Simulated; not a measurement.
## CaIn: what symmetry allows forces and stress to be

```
CELL_PARAMETERS angstrom
4.00752 0.00000 -0.23060
0.00000 4.14188 0.00000
-0.23060 0.00000 3.83322
ATOMIC_POSITIONS crystal
Ca 0.00000 0.06505 0.00000
In 0.50000 0.43495 0.50000
```

Level of theory: DFT PBE, scalar-relativistic, plane waves, PAW.

Settings: cutoff 420 eV, Γ-centred mesh 10×10×10 on the computed 2-atom cell, Gaussian smearing of 0.10 eV; no spin polarisation.

This distorted cell has space group P2, with 2 operations.

Task: Without a calculation: in which directions can each atom feel a force?

Result: A force must be left unchanged by every operation that keeps its atom in place, so it lies in the space that those operations leave fixed. Atoms that the group maps onto each other feel forces of one size.
| atom | site symmetry | operations at the site | equivalent to atom | allowed force (Cartesian) |
| --- | --- | --- | --- | --- |
| Ca1 | 2 | 2 | 1 | along (0.00, 1.00, 0.00) |
| In2 | 2 | 2 | 2 | along (0.00, 1.00, 0.00) |

That leaves 2 independent force components of 6, tied by 1 condition that the forces sum to zero, so 1 remains. A relaxation in this cell that keeps the symmetry moves the atoms in these directions alone.

Task: And the stress tensor?

Result: It must be invariant under the point group, which leaves 4 independent components: yz, xy vanish.

Task: Do the computed values obey this?

Result: Yes. Forces (eV/Å):
```
Ca1  0.000 -1.062  0.000
In2  0.000  1.062  0.000
```

Stress (GPa, compression positive, xx yy zz yz xz xy): 0.63 -1.78 1.25 0.00 4.10 0.00. The program imposes the same operations on density, forces and stress, so this confirms the analysis and is no independent test of the calculation.

Timing: the PBE single point behind this (2 atoms in its input) took 37 s on one thread (processor not recorded). Command: `dft run input.yaml --threads 1 --pin off --max-ram 1331MiB --backend cpu --events-out ev --progress --plain --runs-dir out`. The program was a development build.
